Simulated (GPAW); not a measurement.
# LaSb (P4/mmm) in GPAW: reference runs

How does LaSb come out in PBE? The cell is run as given.

All numbers are computed with GPAW 26.7.0; they aren't measurements. Logs are shortened: lines on timing, memory, paths and dates and some standing lists are left out, and cuts for length are marked. The log counts tension as positive stress, the text compression.

### 1 Starting point

Symmetry: P4/mmm, No. 123, tetragonal system. The conventional cell has a = 4.170 Å, b = 4.170 Å, c = 3.504 Å, α = 90.00°, β = 90.00°, γ = 90.00°. Around La (site symmetry 4/mmm) lie 8 Sb at 3.43 Å and 2 La at 3.50 Å. Sb (site symmetry 4/mmm) has 8 La at 3.43 Å and 2 Sb at 3.50 Å as nearest neighbours.

The cell comes from a database or a generator and needn't be the stable form of this composition.

### 2 Single point, PBE

Input file run.py:

```python
from ase import Atoms
from ase.dft.bandgap import bandgap
from ase.io import write
from ase.units import Bohr, GPa
from gpaw import GPAW, PW
from gpaw.elf import elf_from_dft_calculation

atoms = Atoms(['La', 'Sb'],
              cell=[[4.170496, 0.0, 0.0],
                    [0.0, 4.170496, 0.0],
                    [0.0, 0.0, 3.503707]],
              scaled_positions=[[0.0, 0.0, 0.0],
                                [0.5, 0.5, 0.5]],
              pbc=True)

calc = GPAW(mode=PW(800),
            xc='PBE',
            kpts={'size': (7, 7, 8), 'gamma': True},
            occupations={'name': 'fermi-dirac', 'width': 0.05},
            nbands=27,
            convergence={'density': 1e-05, 'energy': 1e-05},
            maxiter=150,
            txt='gpaw.txt')
atoms.calc = calc
energy = atoms.get_potential_energy()
forces = atoms.get_forces()
stress = atoms.get_stress()
calc.write('gs.gpw')
write('result.traj', atoms)
print(f'Energy: {energy:.6f} eV')
print('Forces (eV/A):')
print(forces.round(4))
print('Stress (GPa):', (stress / GPa).round(3))
print('Fermi level:', round(calc.get_fermi_level(), 4), 'eV')
print(f'Gap: {bandgap(calc)[0]:.4f} eV, direct: {bandgap(calc, direct=True)[0]:.4f} eV')

# fields on the real-space grid
write('density.cube', atoms, data=calc.get_pseudo_density() * Bohr**3)
write('potential.cube', atoms, data=calc.get_electrostatic_potential())
write('elf.cube', atoms, data=elf_from_dft_calculation(calc).data)
```

Potentials or basis: GPAW PAW data sets (gpaw-data 1.2.1), pw.

Run with:

```console
$ OMP_NUM_THREADS=1 python run.py
```

gpaw.txt:

```text
__  _  _
 | _ |_)|_||  |
 |__||  | ||/\| - 26.7.0

Input parameters:
  mode=PW(ecut=800.0),
  convergence={'density': 1e-05, 'energy': 1e-05},
  kpts=MonkhorstPack(size=(7, 7, 8), gamma=True),
  maxiter=150,
  nbands=27,
  occupations=Occupations(name='fermi-dirac', width=0.05),
  xc=XC(name='PBE')

Diagonalizing LCAO Hamiltonian
Converting LCAO to pw mode
    .---------.
   /|         |
  / |         |
 *  |   Sb    |
 |  .---------.
 | /         /
 |/         /
 La--------*

Atoms  # Å, Bohr magnetons
|   | symbol |        x |        y |        z |    initial magnetic moments |
|---|--------|----------|----------|----------|-----------------------------|
| 0 |     La | 0.000000 | 0.000000 | 0.000000 | ( 0.0000,  0.0000,  0.0000) |
| 1 |     Sb | 2.085248 | 2.085248 | 1.751853 | ( 0.0000,  0.0000,  0.0000) |

Unit cell  # Å
| periodic |        x |        y |        z |  lengths |    angles |
|----------|----------|----------|----------|----------|-----------|
|      yes | 4.170496 | 0.000000 | 0.000000 | 4.170496 | 90.000000 |
|      yes | 0.000000 | 4.170496 | 0.000000 | 4.170496 | 90.000000 |
|      yes | 0.000000 | 0.000000 | 3.503707 | 3.503707 | 90.000000 |

Number of symmetries: 16
Symmetry operations  # r_c * U_cc + t_c -> r_c
|    | kind |            matrix            |
|----|------|------------------------------|
|  0 |  E   |  1, 0, 0,  0, 1, 0,  0, 0, 1 |
|  1 |  σ   |  1, 0, 0,  0, 1, 0,  0, 0,-1 |
|  2 |  σ   |  1, 0, 0,  0,-1, 0,  0, 0, 1 |
|  3 |  C2  |  1, 0, 0,  0,-1, 0,  0, 0,-1 |
|  4 |  σ   |  0, 1, 0,  1, 0, 0,  0, 0, 1 |
|  5 |  C2  |  0, 1, 0,  1, 0, 0,  0, 0,-1 |
|  6 |  C4  |  0, 1, 0, -1, 0, 0,  0, 0, 1 |
|  7 |  S4  |  0, 1, 0, -1, 0, 0,  0, 0,-1 |
|  8 |  C4  |  0,-1, 0,  1, 0, 0,  0, 0, 1 |
|  9 |  S4  |  0,-1, 0,  1, 0, 0,  0, 0,-1 |
| 10 |  σ   |  0,-1, 0, -1, 0, 0,  0, 0, 1 |
| 11 |  C2  |  0,-1, 0, -1, 0, 0,  0, 0,-1 |
| 12 |  σ   | -1, 0, 0,  0, 1, 0,  0, 0, 1 |
| 13 |  C2  | -1, 0, 0,  0, 1, 0,  0, 0,-1 |
| 14 |  C2  | -1, 0, 0,  0,-1, 0,  0, 0, 1 |
| 15 |  i   | -1, 0, 0,  0,-1, 0,  0, 0,-1 |

BZ-sampling:
  Number of BZ points: 392
  Number of IBZ points: 50

  Monkhorst-Pack size: [7, 7, 8]
  Monkhorst-Pack shift: [0.0, 0.0, 0.0625]

K-points  # in reciprocal-cell coordinates
|     |                                coordinates |     weight |
|-----|--------------------------------------------|------------|
|   0 | (  0.00000000,   0.00000000,   0.00000000) | 0.00255102 |
|   1 | (  0.00000000,   0.00000000,   0.12500000) | 0.00510204 |
|   2 | (  0.00000000,   0.00000000,   0.25000000) | 0.00510204 |
|   3 | (  0.00000000,   0.00000000,   0.37500000) | 0.00510204 |
|   4 | (  0.00000000,   0.00000000,   0.50000000) | 0.00255102 |
|   5 | (  0.14285714,   0.00000000,   0.00000000) | 0.01020408 |
|   6 | (  0.14285714,   0.00000000,   0.12500000) | 0.02040816 |
|   7 | (  0.14285714,   0.00000000,   0.25000000) | 0.02040816 |
|   8 | (  0.14285714,   0.00000000,   0.37500000) | 0.02040816 |
|   9 | (  0.14285714,   0.00000000,   0.50000000) | 0.01020408 |
| ... |                                            |            |
|  49 | (  0.42857143,   0.42857143,   0.50000000) | 0.01020408 |

Plane wave coefficients: 3164
Cutoff: 800.0 eV

Spin-components: 1 (collinear spins)
Bands:           27
Projectors:      14
Spin-degeneracy: 2
Datatype:        complex128

Parallelization:
  kpt:    1
  domain: 1
  band:   1

Density:
  Valence electrons: 26.0
  Components: 1
  Grid points: [28 28 24]
  Charge: 0.0  # |e|

Potential:
  Grid points: [28 28 24]

species:
  La:
    name:    Lanthanum
    Z:       57.0
    valence: 11
    core:    46
    charge:  0.0  # [|e|]
    compensation charges:
      type: gauss
      rc: 0.35  # [Å]
      lmax: 2
    cutoffs:
      filter: 1.17  # [Å]
      core: 2.19  # [Å]
    projectors
    | kind |    occ | energy [eV] | rcut [Å] |
    |------|--------|-------------|----------|
    |   5s |  2.000 |     -38.923 |    1.164 |
    |   6s |  2.000 |      -3.679 |    1.164 |
    |   5p |  6.000 |     -22.400 |    1.164 |
    |   6p |  0.000 |      -1.352 |    1.164 |
    |   5d |  1.000 |      -3.090 |    1.164 |
    |   4f |  0.000 |      -4.340 |    1.164 |
    |    d |        |      24.122 |    1.164 |
    |    f |        |      22.872 |    1.164 |

    Using partial waves for La as LCAO basis

  Sb:
    name:    Antimony
    Z:       51.0
    valence: 15
    core:    36
    charge:  0.0  # [|e|]
    compensation charges:
      type: gauss
      rc: 0.36  # [Å]
      lmax: 2
    cutoffs:
      filter: 2.23  # [Å]
      core: 2.23  # [Å]
    projectors
    | kind |    occ | energy [eV] | rcut [Å] |
    |------|--------|-------------|----------|
    |   5s |  2.000 |     -12.815 |    1.154 |
    |   5p |  3.000 |      -4.830 |    1.233 |
    |   4d | 10.000 |     -33.514 |    1.196 |
    |    s |        |      14.396 |    1.154 |
    |    p |        |      22.381 |    1.233 |
    |    d |        |      -6.303 |    1.196 |

    Using partial waves for Sb as LCAO basis

Reference energy: -407394.680969  # eV

eigensolver:
  PPCG
  Converge bands: occupied
  niter=2

density mixing:
  MSR1-Mixer
  Pratt-step length: 0.05
  Maximum mixing coefficient: 0.75
  Old densities: 10
  SVD Regularization: 0.005
  Good broyden scale: 1.0
  Trust region scale: 1.0
  Backstep threshold: 4.0
  History deletion threshold: 6.0
  Fourier metric: weight=20.0, sigma=0.015

occupation numbers:
  Fermi-Dirac:
    width: 0.0500  # eV

poisson solver:
  ecut: 6400.0  # eV

xc functional:
  name: PBE with 2 nearest neighbor stencil

convergence criteria:
[... 6 lines left out ...]
|iter     | |      energy | eigst |  dens |
|---------|-|-------------|-------|-------|
|iter:   1| |  -11.291318 | +0.24 |       |
|iter:   2| |  -11.276639 | -2.35 | -1.46 |
|iter:   3| |  -11.217472 | -2.08 | -1.50 |
|iter:   4| |  -11.219602 | -3.27 | -2.12 |
|iter:   5| |  -11.220530 | -3.85 | -2.49 |
|iter:   6| |  -11.220289 | -4.21 | -2.68 |
|iter:   7| |  -11.220324c| -5.54 | -3.41 |
|iter:   8| |  -11.220323c| -7.07 | -4.25 |
|iter:   9| |  -11.220323c| -7.66c| -4.85 |
|iter:  10| |  -11.220323c| -8.73c| -5.63c|

Converged in 10 steps
Energy contributions relative to reference atoms: (reference = -407394.680969)

Energy contributions:
  Kinetic:           9.764382
  Coulomb:          -7.492575
  Zero:             -0.301020
  External:          0.000000
  Xc:              -13.185602
  Entropy:          -0.011017
  Spinorbit:         0.000000
  ----------------------------
  Free energy:     -11.225831
  Extrapolated:    -11.220323

dipole moment: (-26.653245, -26.653245, -22.391859)  # |e|*Ang

Fermi level: 9.616
Eigenvalues  # (at kpt = [0.000, 0.000, 0.000])
| band index |      eig [eV] | occ [0-2] |
|------------|---------------|-----------|
|          0 |       -23.441 |     2.000 |
|        ... |               |           |
|          6 |        -7.068 |     2.000 |
|          7 |        -7.068 |     2.000 |
|          8 |        -6.502 |     2.000 |
|          9 |        -0.579 |     2.000 |
|         10 |         8.583 |     2.000 |
|         11 |         8.709 |     2.000 |
|         12 |         9.014 |     2.000 |
|         13 |         9.014 |     2.000 |
|         14 |        10.866 |     0.000 |
|         15 |        11.221 |     0.000 |
|         16 |        11.221 |     0.000 |
|         17 |        11.458 |     0.000 |
|         18 |        11.553 |     0.000 |
|         19 |        11.964 |     0.000 |
|         20 |        11.964 |     0.000 |
|         21 |        12.121 |     0.000 |
|        ... |               |           |
|         26 |        17.744 |     0.000 |

No gap
No difference between direct/indirect transitions

Forces  # eV/Ang
|        x |       y |       z |
|----------|---------|---------|
| -0.00000 | 0.00000 | 0.00000 |  # La   0
|  0.00000 | 0.00000 | 0.00000 |  # Sb   1

Stress tensor  # eV/Ang^3
|         x |         y |        z |
|-----------|-----------|----------|
| -0.000118 |  0.000000 | 0.000000 |
|  0.000000 | -0.000118 | 0.000000 |
|  0.000000 |  0.000000 | 0.002399 |

# Writing to gs.gpw (mode='')
```

It took 42 s on 1 thread of AMD EPYC 9B14 (Zen 4), shared host; peak memory 0.28 GiB.

Results:

- Free energy: -11.2258 eV
- Pressure: -0.1 GPa
- Band gap on the k mesh: none (metal or under the smearing width)

Stress tensor (GPa, compression positive):
```
 0.02  0.00  0.00
 0.00  0.02  0.00
 0.00  0.00 -0.38
```

Levels at points of the mesh, in eV from the Fermi level:
| k point | band 11 | band 12 | band 13 | band 14 | band 15 | band 16 |
| --- | --- | --- | --- | --- | --- | --- |
| (0.00, 0.00, 0.00) | -1.03 | -0.91 | -0.60 | -0.60 | 1.25 | 1.61 |
| (0.00, 0.00, 0.50) | -4.62 | -1.41 | -1.41 | 0.32 | 1.25 | 1.65 |

Caveat: one-centre terms of the f shell are cut off. Spin-orbit coupling is left out, which matters for the levels of La, Sb.
